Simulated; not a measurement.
# Calculated 91Zr NMR of the central transition for ZrO2

Cell: a refined structure from the COD whose atoms were relaxed with PBE, the cell held.

```cif
data_ZrO2
_symmetry_space_group_name_H-M 'P2_1/c'
_symmetry_Int_Tables_number 14
_cell_length_a 5.0701
_cell_length_b 5.2095
_cell_length_c 5.1975
_cell_angle_alpha 90.000
_cell_angle_beta 98.441
_cell_angle_gamma 90.000
loop_
_atom_site_label
_atom_site_type_symbol
_atom_site_symmetry_multiplicity
_atom_site_Wyckoff_symbol
_atom_site_fract_x
_atom_site_fract_y
_atom_site_fract_z
Zr Zr 4 e 0.2769 0.0402 0.2106
O5 O 4 e 0.0836 0.3614 0.3195
O9 O 4 e 0.4451 0.7603 0.4850
```

One atom of each set is listed.

Level of theory: DFT, PBE, plane waves and PAW (field gradients read without the response of the frozen cores, which leaves them typically 4 to 6 % off), scalar-relativistic, 420 eV cutoff, Γ-centred 4×4×4 k-points, Fermi–Dirac smearing 0.02 eV.

91Zr has I = 5/2 and Q = -176.0 mb (Pyykkö 2018); at 16.4 T its Larmor frequency is ν₀ = 65.2 MHz. Only the quadrupole interaction is simulated: positions count from each site's isotropic chemical shift, and shift anisotropy, dipolar and J coupling are left out.

Question: Simulate the second-order pattern (static powder, Gaussian broadening 20 kHz) of site Zr (7 O at 2.04–2.22 Å).

Answer: The calculation gives C_Q = -29.9 MHz and η = 0.32, so ν_Q = 4.49 MHz and the centre of gravity lies at -1308 ppm (-85.3 kHz).

```json
{"offset (kHz)": "-398.0", "height": "0"}
{"offset (kHz)": "-382.1", "height": "1"}
{"offset (kHz)": "-366.1", "height": "15"}
{"offset (kHz)": "-350.1", "height": "40"}
{"offset (kHz)": "-334.1", "height": "47"}
{"offset (kHz)": "-318.1", "height": "49"}
{"offset (kHz)": "-302.2", "height": "51"}
{"offset (kHz)": "-286.2", "height": "53"}
{"offset (kHz)": "-270.2", "height": "56"}
{"offset (kHz)": "-254.2", "height": "60"}
{"offset (kHz)": "-238.3", "height": "64"}
{"offset (kHz)": "-222.3", "height": "71"}
{"offset (kHz)": "-206.3", "height": "84"}
{"offset (kHz)": "-190.3", "height": "100"}
{"offset (kHz)": "-174.3", "height": "89"}
{"offset (kHz)": "-158.4", "height": "74"}
{"offset (kHz)": "-142.4", "height": "68"}
{"offset (kHz)": "-126.4", "height": "64"}
{"offset (kHz)": "-110.4", "height": "61"}
{"offset (kHz)": "-94.4", "height": "59"}
{"offset (kHz)": "-78.5", "height": "57"}
{"offset (kHz)": "-62.5", "height": "57"}
{"offset (kHz)": "-46.5", "height": "56"}
{"offset (kHz)": "-30.5", "height": "56"}
{"offset (kHz)": "-14.6", "height": "56"}
{"offset (kHz)": "1.4", "height": "53"}
{"offset (kHz)": "17.4", "height": "46"}
{"offset (kHz)": "33.4", "height": "46"}
{"offset (kHz)": "49.4", "height": "49"}
{"offset (kHz)": "65.3", "height": "53"}
{"offset (kHz)": "81.3", "height": "59"}
{"offset (kHz)": "97.3", "height": "70"}
{"offset (kHz)": "113.3", "height": "94"}
{"offset (kHz)": "129.2", "height": "92"}
{"offset (kHz)": "145.2", "height": "61"}
{"offset (kHz)": "161.2", "height": "50"}
{"offset (kHz)": "177.2", "height": "40"}
{"offset (kHz)": "193.2", "height": "14"}
{"offset (kHz)": "209.1", "height": "1"}
{"offset (kHz)": "225.1", "height": "0"}
```

At this cell the PBE pressure is 10 GPa, so with PBE the cell would grow if it were relaxed. Without spin–orbit coupling (the program notes it for Zr) the gradients can shift by some per cent, and by up to a factor of two, as the program warns.

Timing: the run behind this (12 atoms in its input) took 27 s on one thread of AMD EPYC 9R14 (Zen 4), with a peak memory of 0.57 GiB. Command: `dft run input.yaml --threads 1 --pin off --max-ram 3072MiB --backend cpu --events-out ev --progress --plain --runs-dir out`. The host was shared with other jobs. The program was a development build.
